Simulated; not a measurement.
# Li2ZrO3 (C2/c) at 2 levels of theory

One geometry, relaxed with PBE; plane waves with PAW potentials, scalar-relativistic. No spin polarisation. Gaps are the least over mesh and band path; pressure is positive in compression.

```cif
data_structure
_symmetry_space_group_name_H-M 'P 1'
_symmetry_Int_Tables_number 1
_cell_length_a 5.2939
_cell_length_b 5.2939
_cell_length_c 5.4548
_cell_angle_alpha 101.498
_cell_angle_beta 101.498
_cell_angle_gamma 117.976
_cell_volume 124.49
loop_
_atom_site_label
_atom_site_type_symbol
_atom_site_fract_x
_atom_site_fract_y
_atom_site_fract_z
_atom_site_occupancy
Li1 Li 0.25974 0.74026 0.25000 1
Li2 Li 0.74026 0.25974 0.75000 1
Li3 Li 0.57540 0.42460 0.25000 1
Li4 Li 0.42460 0.57540 0.75000 1
Zr1 Zr 0.90945 0.09055 0.25000 1
Zr2 Zr 0.09055 0.90945 0.75000 1
O1 O 0.00000 0.50000 0.50000 1
O2 O 0.50000 0.00000 0.00000 1
O3 O 0.69548 0.84632 0.48397 1
O4 O 0.15368 0.30452 0.01603 1
O5 O 0.30452 0.15368 0.51603 1
O6 O 0.84632 0.69548 0.98397 1
```

| level | cutoff (eV) | k mesh | gap (eV) | pressure (GPa) |
| --- | --- | --- | --- | --- |
| PBE | 420 | 6×6×6 | 3.94 | 0.0 |

What comes out on the same cell with r2SCAN?

```tsv
level	cutoff (eV)	k mesh	gap (eV)	pressure (GPa)
r2SCAN	500	6×6×6	4.46	-3.0
```

It was relaxed from a cell as deposited in COD.

Wall times with 12 atoms in the input, where recorded: PBE cell relaxation, 3.1 min; PBE single point, 3.6 min; r2SCAN single point, 3.7 min. They ran on one thread of Intel Xeon Platinum 8259CL (Skylake/Cascade Lake). This isn't a like-for-like benchmark. The hosts were shared with other jobs. The program was a development build.
